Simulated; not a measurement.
Crystal: IrPt.

```
Pt Ir
1.0
     1.39242    0.80392    4.49970
    -1.39242    0.80392    4.49970
     0.00000   -1.60783    4.49970
Pt Ir
1 1
Direct
  0.50000 0.50000 0.50000
  0.00000 0.00000 0.00000
```

The cell comes from a database or a generator and needn't be the stable form of this composition.

Below is the output of the program for this cell. Logs are shortened: lines on timing, memory, paths and dates and some standing lists are left out, and cuts for length are marked.

```text
Warning: RAYON_NUM_THREADS=1 ignored (pool sized by the plan → 1); use --threads N
The last accepted step is kept in <dir> (removed where the run ends without a failure and the disk answers)
LAPW: plane waves up to 8.751 Å⁻¹, error target 1.0e-3 eV per atom; small_component_spin mean_spin; Ir in spheres of 1.340 Å, 41 of its electrons in bands, Dirac shells []; Pt in spheres of 1.342 Å, 42 of its electrons in bands, Dirac shells [] (how accurate: hamiltonian.pseudopotentials.lapw.basis_error, Limitations)
Engine: dft, x86_64-unknown-linux-gnu
Pseudopotentials: kind: all_electron
Pseudopotential: Pt, LAPW, valence charge 42, lapw/all_electron/scalar/gaussian/Pt, Koelling and Harmon's equation, gaussian nucleus
Pseudopotential: Ir, LAPW, valence charge 41, lapw/all_electron/scalar/gaussian/Ir, Koelling and Harmon's equation, gaussian nucleus
Functional definition: PBEsol
  exchange = pbesol_x
  correlation = pbesol_c
Crystal: 2 atoms, lattice volume = 30.222 Å³
Basis set: ecut = 291.77629321908876 eV, 337 PW (Γ), FFT grids on a1−a3, a2−a3, a3, exchange–correlation at level 2
Bands: 50, of which v1, the nominal top of the filled ones, is band 42 counted from 1 (41 counted from 0)
Symmetry: 12 space group operations
Space group: R-3m (ITA 166), of the structure as read, at distance tolerance 3.1e-5 Å
k-points: 146 of 1331
Non-local potential: Pt, projectors of the file, none
Non-local potential: Ir, projectors of the file, none
Initial density: superposition of atomic densities (chi_scale 0.1, normalization cell, long waves kept (reshape's long-wave potential 0.00 eV rms))
Initial wavefunctions: plane waves of lowest kinetic energy (no species holds an atomic orbital)
Functional: x = pbesol(κ = 0.804, μ = 0.12345679012345678), c = pbesol(β = 0.046)
iter 1 solved again at ethr=9.12e-3 eV; its pass at ethr=1.00e-1 eV (dr2=7.57e0 eV) is discarded
SCF iter   1: F=—  HF=-985709.281024 eV  |F-HF|=—  |Δ(HF+E_count)|=         —  Δρ=9.08e-2  dr2=7.57e0  ethr=9.12e-3  ⟨swp⟩=2.0  Hψ=44063  notcnv=0
preconditioner: auto → Kerker (q_TF=auto, 3.229 Å⁻¹)  [metal: Δε(μ)=0.008 eV  Ē_g=13.584 eV  σ=0.050 eV  W_gap=0.04  n_scr=22 (ndim 8)  ℏωp=29.4 eV  f_vac=0.000  D(μ)=3.13/eV (n_scr^D=36)]
SCF iter   2: F=—  HF=-985710.107144 eV  |F-HF|=—  |Δ(HF+E_count)|=   8.26e-1  Δρ=8.84e-2  dr2=6.37e0  ethr=9.12e-3  ⟨swp⟩=2.1  Hψ=20885  notcnv=0
iter 3 solved again at ethr=4.75e-4 eV; its pass at ethr=7.68e-3 eV (dr2=3.94e-1 eV) is discarded
[... 80 lines left out ...]
SCF iter   3: F=-985707.684856 eV  HF=-985707.684856 eV  |F-HF|=1.51e-9  |Δ(HF+E_count)|=   1.42e-8  Δρ=1.30e-6  dr2=1.39e-9  ethr=6.28e-12 (applied; sched 1.67e-12)  ⟨swp⟩=2.0  Hψ=36068  notcnv=0
SCF 6 converged in 3 iterations: F = -985707.684856 eV  dr2 = 1.39e-9
relax step   6: F+E_penalty+E_count = -985707.68485554 eV  Δ(F+E_penalty+E_count) = -1.255e-6 eV  max|allowed force component| = 3.944e-31 eV/Å  Δτ_max = 0.0000 Å  P = +10.006 GPa  Ω = 28.271 Å³  stress off target by 4.41e-2 GPa  SCF on the basis re-selected at this cell (its energy is not comparable with the rows above)  (3 SCF iters)
basis re-selected at this cell: Δ(F+E_penalty+E_count) = -1.255e-6 eV, ΔP = +0.001 GPa vs the last step (what re-selecting the basis moved, after the strain that the cell walked since its last selection, with what the two solves' SCF thresholds leave and, on support functions, any second-order correction that the steps lacked; it is no measure of the basis error at this ecutwfc). This SCF's stress stands 4.41e-2 GPa from its target on what of the cell is left free (relax.cell.stress_tol is 5.00e-2 GPa) and its largest allowed force component is 3.94e-31 eV/Å (relax.f_tol is 1.00e-2 eV/Å): within both
SCF converged after 3 iterations
Free energy (F): -985707.684856 eV
Harris-Foulkes:  -985707.684856 eV  (|F-HF|=1.51e-9)
Internal energy: -985707.659327 eV  (E = F + TS)
E sigma→0 (E₀):  -985707.672091 eV
Entropy (-TS):   -0.025529 eV (-12.764 meV/atom)
Fermi energy:    31.581705 eV
--- Per-component energies (eV) ---
  E_band       = -6091.873186
  E_kinetic    = 1117304.960240
  E_xc         = -18892.520244
  E_electrostatic = -2084120.099323  (all electrons and nuclei)
  E_smearing   = -0.025529  (= −TS)
  E_closure    = 0.000000  (closes the sum)
  E_atoms      = -985690.719009  (free atoms, spherical and without spin; not in F)
  Σ components = -985707.684856   (vs F -985707.684856, Δ=0.00e0)
  Basis errors (estimates in eV, not in F): energy 2.9e-4 per atom: plane waves 2.3e-4 (1.2e-4 summed), levels above the bands 2.6e-136, relativity 7.0e-8, radial functions 6.1e-5, core shells 1.2e-6; eigenvalues (radial functions only) 1.7e-6; not estimated: angular momenta, meshes, grids; target (lapw.basis_error) 1.0e-3; muffin-tin radii Ir 1.311 Å, Pt 1.313 Å
--- Forces (eV/Å), atoms counted from 1 ---
  atom   1  Pt    -0.00000000     0.00000000    -0.00000000
  atom   2  Ir     0.00000000     0.00000000     0.00000000
  max |Σ_I F_I| component: 2.63e-31 eV/Å
--- Stress (GPa, compression-positive) ---
        9.987375       0.000000      -0.000000
        0.000000       9.987375      -0.000000
       -0.000000      -0.000000      10.044087
  P = ⅓ Tr σ = 10.0063 GPa (100.063 kbar)
--- Relaxed structure (5 steps of the walk, 4 accepted, 1 SCFs on fresh bases) ---
  F+E_penalty+E_count = -985707.68485554 eV   max|allowed force component| = 3.944e-31 eV/Å   (the final SCF, on the basis selected at the relaxed cell)
  cell:  # Å, volume = 28.2708 Å³
    - [1.359428275615906, 0.7848662808544756, 4.416056008186469]
    - [-1.359428275615906, 0.7848662808544756, 4.416056008186469]
    - [7.438970468212552e-34, -1.5697325617580216, 4.416056008177747]
  atoms:
    - { symbol: Pt, position: [0.5, 0.5, 0.5] }
    - { symbol: Ir, position: [3.0064379994801323e-36, -2.756679344775762e-36, 2.620382339880589e-36] }
```

Problem. Write the input and the command behind it.

Solution. Relaxation of cell and atoms with PBEsol, no spin polarisation. The files as run (others can give the same):

input.yaml
```yaml
crystal:
  lattice:
    - [1.3924249017, 0.8039168918, 4.4996969227]
    - [-1.3924249017, 0.8039168918, 4.4996969227]
    - [0.0, -1.6078337837, 4.4996969227]
  atoms:
    - { symbol: Pt, position: [0.5, 0.5, 0.5] }
    - { symbol: Ir, position: [0.0, 0.0, 0.0] }
kpoints:
  mp_grid: { grid: [11, 11, 11] }
scf:
  occupations: { method: fermi_dirac, width: 0.05 }
hamiltonian:
  xc: pbesol
  pseudopotentials: { kind: all_electron, lapw: { basis_error: 0.001 } }
output:
  forces: true
  stress: true
relax:
  f_tol: 0.01
  max_steps: 60
  cell: { p_target: 10 }
```

Potentials or basis: all-electron LAPW, scalar-relativistic.
The run is started by
```bash
$ dft run input.yaml --threads 1 --pin off --max-ram 3072MiB --backend cpu --events-out ev --progress --plain --runs-dir out
```

Cost: the PBEsol cell relaxation behind this (2 atoms in its input) needed 12 min on one thread of Intel Xeon at 2.5 GHz (Skylake/Cascade Lake), with a peak memory of 0.94 GiB. The host was shared, and the program was a development build.
